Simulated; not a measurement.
## Electric field gradients in PbBrF

```yaml
crystal:
  lattice:
    - [4.18000, 0.00000, 0.00000]
    - [0.00000, 4.18000, 0.00000]
    - [0.00000, 0.00000, 7.59000]
  atoms:
    - { symbol: Pb, position: [0.00000, 0.50000, 0.19500] }
    - { symbol: Pb, position: [0.50000, 0.00000, 0.80500] }
    - { symbol: Br, position: [0.00000, 0.50000, 0.65000] }
    - { symbol: Br, position: [0.50000, 0.00000, 0.35000] }
    - { symbol: F, position: [0.50000, 0.50000, 0.00000] }
    - { symbol: F, position: [0.00000, 0.00000, 0.00000] }
```

Atom numbers follow the list: Pb1, Pb2, Br3, Br4, F5, F6.

The cell is COD entry 1010469, as deposited and not checked against the literature; nothing was relaxed. It is an old determination, and later ones may differ.

All numbers are computed: DFT, PBE, all-electron PAW with datasets made for the crystal, scalar-relativistic; DFT, PBE, PAW with the program's default frozen-core files, scalar-relativistic.

For the crystal-made all-electron datasets (AE datasets): a Γ-centred 6×6×4 k mesh, Fermi–Dirac smearing of 0.02 eV, cutoff 260 eV (chosen by the program for this cell), no spin polarisation. PAW takes a cutoff of 420 eV at this cell. The runs share mesh, smearing and spin set-up.

Spin–orbit coupling is left out, which moves gradients at and beside heavy atoms by some per cent and at worst by a factor of two.

Vzz is the principal value of largest size of the traceless field-gradient tensor, in 10²¹ V/m², and η = (Vxx − Vyy)/Vzz with |Vzz| ≥ |Vyy| ≥ |Vxx|.

| site | site symmetry | Vzz (η), AE datasets | Vzz (η), PAW |
| --- | --- | --- | --- |
| Pb1 | 4mm | 8.59 (η = 0.00) | 8.37 (η = 0.00) |
| Br3 | 4mm | -6.94 (η = 0.00) | -6.97 (η = 0.00) |
| F5 | -4m2 | 0.05 (η = 0.00) | 0.05 (η = 0.00) |

The Cartesian tensor at Pb1 from AE datasets, in 10²¹ V/m²:

```
-4.29  0.00  0.00
 0.00 -4.29  0.00
 0.00  0.00  8.59
```

Run times: of two timed runs behind this (inputs of 6 atoms), the shorter took 23 s of wall time and the longer 24 s, on 2 threads (processor not recorded). The program was a development build.
